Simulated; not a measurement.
Crystal: HgS.

```xyz
2
Lattice="0.0000 2.7908 2.7908 2.7908 0.0000 2.7908 2.7908 2.7908 0.0000" Properties=species:S:1:pos:R:3 pbc="T T T"
Hg    0.0000    0.0000    0.0000
S     2.7908    2.7908    2.7908
```

Measurements of this composition are mostly on another form, of space group No. 152.

| Item | Value |
| --- | --- |
| Program | unnamed code |
| Task | relaxation of cell and atoms |
| Functional | PBE |
| Dispersion | D3(BJ) |
| Potentials or basis | all-electron LAPW, scalar-relativistic |
| Basis error allowed | 0.001 eV/atom |
| k mesh | 8 × 8 × 8 |
| Occupations | fermi-dirac, width 0.05 eV |
| Spin | no spin polarisation |

At the start: volume 21.74 Å³/atom.

How do energy, volume and symmetry change on relaxing?

Over 5 steps the energy falls by 12.4 meV/atom and the volume is 20.65 Å³/atom (-5.0 %); space group Fm-3m (No. 225, to 0.05 Å).

The path:
| step | energy change (eV) | largest force (eV/Å) | volume (Å³) |
| --- | --- | --- | --- |
| 1 | 0.0000 | 0.0000 | 43.47 |
| 2 | -0.0126 | 0.0000 | 39.89 |
| 3 | -0.0246 | 0.0000 | 41.44 |
| 4 | -0.0248 | 0.0000 | 41.30 |
| 5 | -0.0248 | 0.0000 | 41.30 |

Final structure:
```
Hg S
1.0
     0.00000    2.74354    2.74354
     2.74354    0.00000    2.74354
     2.74354    2.74354    0.00000
Hg S
1 1
Direct
  0.00000 0.00000 0.00000
  0.50000 0.50000 0.50000
```

The PBE+D3(BJ) cell relaxation behind this (2 atoms in its input) needed 24 s of wall time on one thread of Arm Neoverse V1, with a peak memory of 0.3 GiB. Command: `dft run input.yaml --threads 1 --pin off --max-ram 3072MiB --backend cpu --events-out ev --progress --plain --runs-dir out`. The host was shared, and the program was a development build.
